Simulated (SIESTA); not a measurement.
Ti2O:

```
Ti O
1.0
     2.91940    0.00000    0.00000
    -1.45970    2.52827    0.00000
     0.00000    0.00000    4.71300
Ti O
2 1
Direct
  0.33333 0.66667 0.72126
  0.66667 0.33333 0.27874
  0.00000 0.00000 0.00000
```

| Quantity | Value |
| --- | --- |
| Program | SIESTA 5.4.2 |
| Task | single point |
| Functional | PBE |
| Potentials or basis | PseudoDojo 0.4 standard (PBE files) |
| Basis | DZP (energy shift 0.003 Ry; two zetas on semicore shells) |
| Grid cutoff | 800 Ry |
| Energy shift | 0.003 Ry |
| k mesh | 10 × 10 × 6 |
| Occupations | fermi-dirac, width 0.05 eV |
| Spin | no spin polarisation |

On this cell: pressure 13.4 GPa; largest force 0.992 eV/Å; band gap on the k mesh none (metal or under the smearing width).

The same run follows on a disturbed copy (atoms moved at random, drawn with an rms of 0.05 Å):

```
CELL_PARAMETERS angstrom
2.91940 0.00000 0.00000
-1.45970 2.52827 0.00000
0.00000 0.00000 4.71300
ATOMIC_POSITIONS crystal
Ti 0.34209 0.66171 0.72915
Ti 0.67207 0.34325 0.28370
O 0.01266 0.01127 0.00122
```

What changes?

The energy (extrapolated to zero smearing) moves by -0.6 meV/atom; pressure 13.5 GPa; largest force 1.005 eV/Å; band gap on the k mesh none (metal or under the smearing width).

Forces in eV/Å, atoms in the order of the input:
```
Ti  -0.089  0.236  0.636
Ti   0.121 -0.009 -0.997
O   -0.032 -0.225  0.360
```

Stress tensor (GPa, compression positive):
```
11.78 -0.28  0.12
-0.28 11.45 -0.39
 0.12 -0.39 17.38
```

Caveats: the basis of atomic orbitals isn't converged, which shifts pressures, moduli and gaps; semilocal functionals often make such compounds metallic where correlation or magnetic order opens a gap, which also shifts bond lengths.

Timing: of two timed runs behind this (PBE single point; inputs of 3 atoms), the shorter needed 90 s of wall time and the longer 2.2 min, on one thread of Arm Neoverse V1 or Intel Xeon 6975P-C (Granite Rapids). Launch command: `siesta Ti2O.fdf > Ti2O.out 2>&1`. The hosts were shared, so the times are rough.
